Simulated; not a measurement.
Crystal: BeCo.

```
Co Be
1.0
     2.60600    0.00000    0.00000
     0.00000    2.60600    0.00000
     0.00000    0.00000    2.60600
Co Be
1 1
Cartesian
  1.3030 1.3030 1.3030
  0.0000 0.0000 0.0000
```

Base run:

```yaml
Program: an electronic-structure code
Functional: PBE
Potentials_or_basis: built-in PAW
Cutoff: "420 eV (not typed: the program's choice for these potentials)"
k_mesh: 9 × 9 × 9
Occupations: fermi-dirac, width 0.05 eV
Spin: collinear spin, ferromagnetic start
Starting_moments: "[2.0, 0.0] μB"
Fixed_moment: 2 μB
```

Its results: pressure 13.8 GPa; site moments Co +1.82; Be +0.04 μB.

Question: The run is repeated on the same cell with these changes: fixed moment from 2 μB to 0.5 μB; moments at the start from [2.0, 0.0] to [0.5, 0.0]. What comes out?

Answer: Pressure -2.5 GPa; site moments Co +0.51; Be -0.02 μB.

Caveats: the total moment is fixed, so each spin has its own Fermi level; the thresholds are loose for stress.

Run times: of two timed runs behind this (PBE single point; inputs of 2 atoms), the shorter took 0.81 s of wall time and the longer 0.91 s, on 2 threads of Intel Xeon 6975P-C (Granite Rapids). The hosts were shared, and the program was a development build.
